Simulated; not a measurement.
The system is NbC (Niobocarbide).

```
Nb C
1.0
     0.00000    2.23455    2.23455
     2.23455    0.00000    2.23455
     2.23455    2.23455    0.00000
Nb C
1 1
Direct
  0.00000 0.00000 0.00000
  0.50000 0.50000 0.50000
```

Base run:

| Item | Value |
| --- | --- |
| Program | unnamed code |
| Functional | PBEsol |
| Potentials or basis | all-electron LAPW, non-relativistic |
| Cutoff | 289 eV (chosen from the basis error) |
| Basis error allowed | 0.001 eV/atom |
| k mesh | 10 × 10 × 10 |
| Occupations | fermi-dirac, width 0.05 eV |
| Spin | no spin polarisation |

Its results: pressure -1.2 GPa.

Problem. The run is repeated on the same cell with these changes: potentials or basis from all-electron LAPW, non-relativistic to all-electron LAPW, scalar-relativistic. What comes out?

Solution. Pressure -4.2 GPa.

Caveats: relativity is left out, which matters for the heavier elements (some runs).

Cost: of two timed runs behind this (PBEsol band structure; inputs of 2 atoms), the shorter needed 15 s of wall time and the longer 17 s, on one thread of Arm Neoverse V1. The hosts were shared, and the program was a development build.
